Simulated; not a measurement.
## Settings compared: Ti2Pd3

Launch command:

```bash
dft run input.yaml --threads 1 --pin off --max-ram 2560MiB --backend cpu --events-out ev --progress --plain --runs-dir out
```

Input:

```yaml
crystal:
  lattice:
    - [0.0, 4.683397, 0.0]
    - [7.232013, -2.341699, 0.0]
    - [0.0, 0.0, -4.653117]
  atoms:
    - { symbol: Ti, position: [0.3, 0.2, 0.75] }
    - { symbol: Ti, position: [0.7, 0.8, 0.25] }
    - { symbol: Ti, position: [0.9, 0.2, 0.25] }
    - { symbol: Ti, position: [0.1, 0.8, 0.75] }
    - { symbol: Pd, position: [0.72, 0.0, 0.75] }
    - { symbol: Pd, position: [0.28, 0.0, 0.25] }
    - { symbol: Pd, position: [0.92, 0.4, 0.75] }
    - { symbol: Pd, position: [0.08, 0.6, 0.25] }
    - { symbol: Pd, position: [0.48, 0.4, 0.25] }
    - { symbol: Pd, position: [0.52, 0.6, 0.75] }
  symmetry: { tolerance: 0.0003 }
kpoints:
  mp_grid: { grid: [4, 4, 4], shift: [0, 0, 0] }
magnetization:
  spin_polarized: false
scf:
  occupations: { method: cold, width: 0.0323 }
hamiltonian:
  pseudopotentials: { kind: paw }
  xc: r2scan
basis:
  ecutwfc: 500
output:
  forces: true
  stress: true
  eigenvalues: true
  write_density: true
  write_potential: true
  elf: true
  volumetric_format: npy
```

Origin of the cell: a database entry, scaled a little.

Output of this run (shortened):

```
Pseudopotentials: kind: paw
Pseudopotential: Ti, paw, valence charge 12, recommended cutoff 500 eV (meta_gga), Ti.paw
Pseudopotential: Pd, paw, valence charge 18, recommended cutoff 500 eV (meta_gga), Pd.paw
Functional definition: r2SCAN
  exchange = r2scan_x(k0 = k0, k1 = k1, a1 = a1)
  correlation = r2scan_c
Crystal: 10 atoms, lattice volume = 157.603 Å³
Basis set: ecut = 500 eV, 4007 PW (Γ), exchange–correlation on 144×240×144 points (64 copies of the dense FFT grid, shifted against one another)
Bands: 94, of which v1, the nominal top of the filled ones, is band 78 counted from 1 (77 counted from 0)
Symmetry: 8 space group operations
Space group: Cmcm (ITA 63), of the structure as read, at distance tolerance 1.6e-3 Å
[… 7 lines left out …]
Initial density: superposition of atomic densities (neutral atoms: chi_scale 0, normalization atom), corrected by the library's trained network
Functional: x = r2scan, c = r2scan; τ floored in thin density (d = 2e-4 eV/Å³)
SCF iter   1: F=—  HF=-51937.303822 eV  Δρ=3.13e-2  dr2=2.73e0  dr2_τ=1.75e-1  defer=2
SCF iter   2: F=—  HF=-51937.268777 eV  S|Δr|=    0.00e0  Δρ=1.85e-2  dr2=5.45e-1  dr2_τ=1.17e-1  defer=184
SCF iter   3: F=—  HF=-51937.244694 eV  S|Δr|=    0.00e0  Δρ=6.21e-3  dr2=4.76e-2  dr2_τ=1.34e-3  defer=184
SCF iter   4: F=—  HF=-51937.250400 eV  S|Δr|=    0.00e0  Δρ=2.41e-3  dr2=1.04e-2  dr2_τ=1.08e-3  defer=184
SCF iter   5: F=—  HF=-51937.250755 eV  S|Δr|=    0.00e0  Δρ=7.14e-4  dr2=1.16e-3  dr2_τ=5.75e-5  defer=184
SCF iter   6: F=—  HF=-51937.250898 eV  S|Δr|=    0.00e0  Δρ=3.73e-4  dr2=2.72e-4  dr2_τ=2.42e-5  defer=184
SCF iter   7: F=—  HF=-51937.250954 eV  S|Δr|=    0.00e0  Δρ=1.46e-4  dr2=4.82e-5  dr2_τ=1.16e-6  defer=184
SCF iter   8: F=—  HF=-51937.251014 eV  S|Δr|=    0.00e0  Δρ=3.49e-5  dr2=3.57e-6  dr2_τ=1.68e-7  defer=184
SCF iter   9: F=—  HF=-51937.251014 eV  S|Δr|=    0.00e0  Δρ=7.57e-6  dr2=1.18e-7  dr2_τ=3.31e-9  defer=184
SCF iter  10: F=-51937.251014 eV  HF=-51937.251014 eV  S|Δr|=    0.00e0  Δρ=2.58e-6  dr2=1.25e-8  dr2_τ=6.81e-10
SCF 1 converged in 10 iterations: F = -51937.251014 eV  dr2 = 1.25e-8
SCF converged after 10 iterations
Stability not checked: this state was not tested for a lower state beside it, because cold or Methfessel-Paxton smearing, or corrected tetrahedra, fill the levels in a way that the test cannot read (fill_not_monotonic; […]
Free energy (F): -51937.251014 eV
Harris-Foulkes:  -51937.251014 eV  (|F-HF|=5.09e-9)
Internal energy: -51937.248896 eV  (E = F + TS)
E sigma→0 (E₀):  -51937.250308 eV
Entropy (-TS):   -0.002118 eV (-0.212 meV/atom)
Fermi energy:    17.453672 eV
--- Per-component energies (eV) ---
  E_band       = -1775.811392
  E_kinetic    = 4175.159596
  E_local      = -14780.951720  (includes V_loc(G=0)·N_el)
  E_nonlocal   = 1320.318594
  E_hartree    = 6049.858061
  E_xc         = -1336.976764
  E_vxc        = -1935.657527  (∫ρ·V_xc dr)
  E_paw        = -26851.973426  (= ΣΔE_a)
  E_vpaw       = -2796.583100  (= ΣTr[D̂ρ^β])
  E_aug_tail   = 0.001050  (compensation charges beyond the density's cutoff)
  E_vtau       = 142.189742  (kinetic-family band-sum trace: ∫τ·v_τ [+ j·A + Jᵃ·Aᵃ] dr)
  E_ewald      = -20508.957939
  E_core_change = -3.726348  (= ΣΔE_core)
  E_smearing   = -0.002118  (= −TS)
  Σ components = -51937.251014   (vs F -51937.251014, Δ=0.00e0)
--- Forces (eV/Å), atoms counted from 1 ---
[… 5 lines left out …]
  atom   6  Pd     0.000000     0.980116     0.000000
  atom   7  Pd    -0.927320    -0.301348     0.000000
  atom   8  Pd     0.927320     0.301348     0.000000
  atom   9  Pd    -0.927320     0.301348     0.000000
  atom  10  Pd     0.927320    -0.301348     0.000000
  max |Σ_I F_I| component: 4.44e-16 eV/Å
--- Stress (GPa, compression-positive) ---
       -6.532193       0.000000      -0.000000
        0.000000      -1.876789       0.000000
       -0.000000       0.000000      -3.340860
  P = ⅓ Tr σ = -3.9166 GPa (-39.166 kbar)
```

The same input was run again with these changes:

1. `basis.ecutwfc` 500 → "500 eV"
2. `hamiltonian.pseudopotentials` { kind: paw } → { kind: nc, accuracy: standard }
3. `scf.occupations.method` cold → gaussian; `scf.occupations.width` 0.0323 → 0.1
4. `crystal.lattice` scaled; `scf.max_iter` default → 80

```json
{"run": "base", "end": "converged", "SCF iterations": "10", "P (GPa)": "-3.92", "max force component (eV/Å)": "1.361", "gap on mesh (eV)": "none", "moment (μB)": "–", "ΔE(σ→0) (meV/atom)": "0"}
{"run": "1", "end": "converged", "SCF iterations": "10", "P (GPa)": "-3.92", "max force component (eV/Å)": "1.361", "gap on mesh (eV)": "none", "moment (μB)": "–", "ΔE(σ→0) (meV/atom)": "0.00"}
{"run": "2", "end": "converged", "SCF iterations": "15", "P (GPa)": "-6.67", "max force component (eV/Å)": "1.352", "gap on mesh (eV)": "none", "moment (μB)": "–", "ΔE(σ→0) (meV/atom)": "–"}
{"run": "3", "end": "converged", "SCF iterations": "10", "P (GPa)": "-3.93", "max force component (eV/Å)": "1.347", "gap on mesh (eV)": "none", "moment (μB)": "–", "ΔE(σ→0) (meV/atom)": "0.03"}
{"run": "4", "end": "converged", "SCF iterations": "10", "P (GPa)": "1706.80", "max force component (eV/Å)": "13.752", "gap on mesh (eV)": "none", "moment (μB)": "–", "ΔE(σ→0) (meV/atom)": "–"}
```

Energies are compared only where functional, datasets, charge and starting cell are the same.

Not properties of the system: run 4 (a lattice far too small).

Caveats of the base run: no moments, though an odd count or open d shells may carry them; the k mesh is coarse if the cell is a metal.

Run 2: the cutoff lies below the datasets' advice; the norm-conserving files were made for PBE, not for this functional.

Time of the base run: 54 s of wall time on 1 CPU thread(s) of a shared host, from the program's own first density.
